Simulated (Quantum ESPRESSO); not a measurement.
## AlAs under changes of volume

One of the cells (18.577 Å³/atom); the others are scaled copies at fixed shape and fractional positions:

```
As Al
1.0
     0.00000    2.64846    2.64846
     2.64846    0.00000    2.64846
     2.64846    2.64846    0.00000
As Al
1 1
Direct
  0.00000 0.00000 0.00000
  0.50000 0.50000 0.50000
```

Measurements of this composition are mostly on another form, of space group No. 216.

| Property | Result |
| --- | --- |
| Program | Quantum ESPRESSO 7.5 |
| Functional | PBEsol |
| Potentials or basis | GBRV 1.5 PBEsol |
| Cutoff | 612 eV |
| Density cutoff | 4898 eV |
| k mesh | 9 × 9 × 9 |
| Occupations | fermi-dirac, width 0.05 eV |
| Spin | no spin polarisation |

```tsv
volume (Å³/atom)	energy over the lowest point (meV/atom)	pressure (GPa)
17.462	6.48	3.5
17.834	0.92	1.4
18.206	0.00	-0.4
18.577	?	?
18.949	10.09	-3.6
19.320	20.22	-4.9
19.692	33.22	-6.1
```

Task: What does the run at 18.577 Å³/atom give?

Result: Energy over the lowest point 3.22 meV/atom; pressure -2.1 GPa.

Worked out: A Birch-Murnaghan fit of order 3 (a polynomial in V^(-2/3)) to the other rows has its minimum at 18.10 Å³/atom with B0 = V·E''(V) = 90 GPa and B' = 4.8. It gives 3.22 meV/atom at 18.577 Å³/atom, against the run's 3.22, and -dE/dV = -2.2 GPa, against -2.1.

Energies are extrapolated to zero smearing.

Cost: 7 timed runs behind this (PBEsol single point; inputs of 2 atoms) took 4 to 5.8 s of wall time each (median 5 s), on 2 MPI ranks of Intel Xeon 6975P-C (Granite Rapids). Launch command: `OMP_NUM_THREADS=1 mpirun -n 2 pw.x -nk 2 -in pw.in > pw.out`. The hosts were shared, so the times are rough.
